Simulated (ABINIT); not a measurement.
The system is LaS.

```
La S
1.0
     0.00000    2.92700    2.92700
     2.92700    0.00000    2.92700
     2.92700    2.92700    0.00000
La S
1 1
Direct
  0.00000 0.00000 0.00000
  0.50000 0.50000 0.50000
```

Base run:

```yaml
Program: ABINIT 10.8.3 (patched build)
Functional: RPBE
Potentials_or_basis: JTH PAW PBE v2.0
Cutoff: 544 eV
k_mesh: 8 × 8 × 8
Occupations: fermi-dirac, width 0.05 eV
Spin: no spin polarisation
```

Its results: band gap on the k mesh none (metal or under the smearing width); pressure 3.3 GPa.

Question: The run is repeated on the same cell with these changes: functional from RPBE to SOGGA. What comes out?

Answer: Band gap on the k mesh none (metal or under the smearing width); pressure -2.9 GPa.

SOGGA binds more tightly than RPBE, so the same cell stands under less pressure.

Caveats: the PAW data sets were made with another functional, which shifts forces and pressure a little; spin-orbit coupling is left out, which moves the levels of the heavy elements.

Wall times with 2 atoms in the input: RPBE band structure, 58 s; SOGGA band structure, 62 s. They ran on one thread of Arm Neoverse V2. Launch command: `abinit run.abi > log 2>&1`. The times give a sense of scale, and aren't a controlled comparison. The hosts were shared with other jobs, which can slow a run.
